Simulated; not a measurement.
**Sc₂ZnS₄: 45Sc NMR of the central transition**

Cell: a Materials Project structure (computed, not necessarily an observed phase).

```cif
data_Sc2ZnS4
_symmetry_space_group_name_H-M 'Fd-3m:1'
_symmetry_Int_Tables_number 227
_cell_length_a 10.5004
_cell_length_b 10.5004
_cell_length_c 10.5004
_cell_angle_alpha 90.000
_cell_angle_beta 90.000
_cell_angle_gamma 90.000
loop_
_atom_site_label
_atom_site_type_symbol
_atom_site_symmetry_multiplicity
_atom_site_Wyckoff_symbol
_atom_site_fract_x
_atom_site_fract_y
_atom_site_fract_z
Sc Sc 16 c 0.6250 0.3750 0.8750
Zn Zn 8 b 0.2500 0.2500 0.7500
S S 32 e 0.3794 0.6206 0.1206
```

One atom of each set is listed; the run and its k-mesh use a cell of 14 atoms with edges of 7.42, 7.42, 7.42 Å.

Computed with an electronic-structure code: DFT, PBEsol, plane waves and PAW (field gradients read without the response of the frozen cores, which leaves them typically 4 to 6 % off), scalar-relativistic, 420 eV cutoff, Γ-centred 5×5×5 k-points, Fermi–Dirac smearing 0.02 eV.

45Sc has I = 7/2 and Q = -220.0 mb (Pyykkö 2018); at 28.2 T its Larmor frequency is ν₀ = 292.1 MHz. Only the quadrupole interaction is simulated: positions count from each site's isotropic chemical shift, and J coupling is left out, as are shift anisotropy and dipolar coupling, which fast spinning averages.

(1) What does the 45Sc spectrum (fast magic-angle spinning) show for each site?

Answers

(1) 

```csv
site,first shell,C_Q (MHz),η,P_Q (MHz),δ_QIS (ppm),breadth (kHz)
Sc,6 S at 2.58 Å,-4.14,0.00,4.14,-0.513,0.321
```

δ_QIS = −(ν_Q²/30ν₀²)[I(I+1) − 3/4](1 + η²/3) × 10⁶ ppm with ν_Q = 3|C_Q|/[2I(2I−1)]; it falls as 1/B₀² in ppm, and the breadth as 1/B₀ in kHz.

An axis of threefold or higher order runs through Sc, so V_zz lies along it and η is zero.

With a gap of 0.4 eV on this mesh, small gradients can still move by 0.1 × 10²¹ V/m² or more as the k-mesh gets denser.

Run time: the run behind this (14 atoms in its input) took 13 s on one thread of Intel Xeon Platinum 8488C (Sapphire Rapids), with a peak memory of 0.67 GiB. Command: `dft run input.yaml --threads 1 --pin off --max-ram 3072MiB --backend cpu --events-out ev --progress --plain --runs-dir out`. The host was shared, so the time is rough. The program was a development build.
